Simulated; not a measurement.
**Structure relaxation of Nb2N**

Computed with an electronic-structure code, DFT PBE, scalar-relativistic, plane waves, PAW. Cutoff 420 eV, Γ-centred k mesh, Gaussian smearing, no spin polarisation in the final step.

This is the end of a relaxation of cell and atoms.

```
Nb N
1.0
     3.14171    0.00000    0.00000
    -1.57085    2.72080    0.00000
     0.00000    0.00000    4.84525
Nb N
2 1
Cartesian
  1.5709 0.9069 1.2284
  0.0000 1.8139 3.6169
  0.0000 0.0000 2.4226
```

Formation energies are uncorrected and refer to the elements' standard structures at the same level (N₂ as a molecule).

(1) What space group does it have?

(2) How far does it lie from the elements in energy?

(3) Is it a metal?

Answers

(1) P-3m1 (No. 164). Conventional cell: a = 3.142 Å, c = 4.845 Å. Nb is coordinated by 3 N at 2.17 Å; N is coordinated by 6 Nb at 2.17 Å.

(2) -0.81 eV/atom.

(3) Yes, bands cross the Fermi level on the 18×18×10 mesh.

The final run used a 18×18×10 mesh on its 3-atom cell and 0.10 eV smearing. The k mesh leaves about 4 meV/atom of noise in metals.

Cost: 2 runs of about 1.6 core-minutes in all, on Arm Neoverse V2 (shared hosts).